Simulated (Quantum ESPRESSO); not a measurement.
# EuSe under changes of volume

One of the cells (26.920 Å³/atom); the others are scaled copies at fixed shape and fractional positions:

```xyz
2
Lattice="3.7760 0.0000 0.0000 0.0000 3.7760 0.0000 0.0000 0.0000 3.7760" Properties=species:S:1:pos:R:3 pbc="T T T"
Eu    0.0000    0.0000    0.0000
Se    1.8880    1.8880    1.8880
```

The cell comes from a database or a generator and needn't be the stable form of this composition.

* Program: Quantum ESPRESSO 7.5
* Functional: PBE
* Potentials or basis: SSSP 1.3 efficiency PBE
* Cutoff: 748 eV
* Density cutoff: 5987 eV
* k mesh: 7 × 7 × 7
* Occupations: fermi-dirac, width 0.05 eV
* Spin: collinear spin, ferromagnetic start
* Starting moments: [7.0, 0.0] μB

```tsv
volume (Å³/atom)	energy over the lowest point (meV/atom)	pressure (GPa)
25.305	1.03	0.8
25.843	0.00	-0.2
26.382	2.43	-1.3
26.920	7.92	-2.1
27.458	?	?
27.997	26.70	-3.5
28.535	39.43	-4.1
```

Problem. What does the run at 27.458 Å³/atom give?

Solution. Energy over the lowest point 16.11 meV/atom; pressure -2.8 GPa.

Worked out: A Birch-Murnaghan fit of order 3 (a polynomial in V^(-2/3)) to the other rows has its minimum at 25.72 Å³/atom with B0 = V·E''(V) = 50 GPa and B' = 4.7. It gives 16.10 meV/atom at 27.458 Å³/atom, against the run's 16.11, and -dE/dV = -2.8 GPa, against -2.8.

Energies are extrapolated to zero smearing.

Caveats: a cell with one magnetic atom can't hold antiferromagnetic order, which such compounds often take; without U or exact exchange the f levels are misplaced, which can close gaps and shift moments and volumes.

Timing: 7 timed runs behind this (PBE single point; inputs of 2 atoms) took 1.8 to 2.5 min of wall time each (median 2.4 min), on one thread of Arm Neoverse V2. Launch command: `OMP_NUM_THREADS=1 pw.x -in pw.in > pw.out`. The hosts were shared, so the times are rough.
